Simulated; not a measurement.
The calculation used DFT PBE, scalar-relativistic, plane waves, PAW. All cells share a 420 eV cutoff and Γ-centred k meshes spaced at most 0.3 Å⁻¹ (0.19 for metals, 2π included).

Temperature and zero-point effects are left out. Larger cells and other orderings weren't all tried, so the list isn't exhaustive. The k mesh leaves about 4 meV/atom of noise in metals. Spin–orbit coupling is left out. No run is spin-polarised.

3 distinct structures were compared, and only named types are asked about.

**Question.** Which is lower for ZrBi2, the MoSi2 (C11b) or the fluorite structure, and by how much?

**Answer.** The MoSi2 (C11b) structure, by 296 meV/atom. It takes 26.4 Å³/atom against 31.8.

Timing: 5 of the runs behind this (PBE cell relaxation) needed 19 s to 19 min of wall time each (median 69 s), on 1 to 4 threads of Arm Neoverse V2 or Intel Xeon 6975P-C (Granite Rapids), where recorded. Some shared hosts; development build.
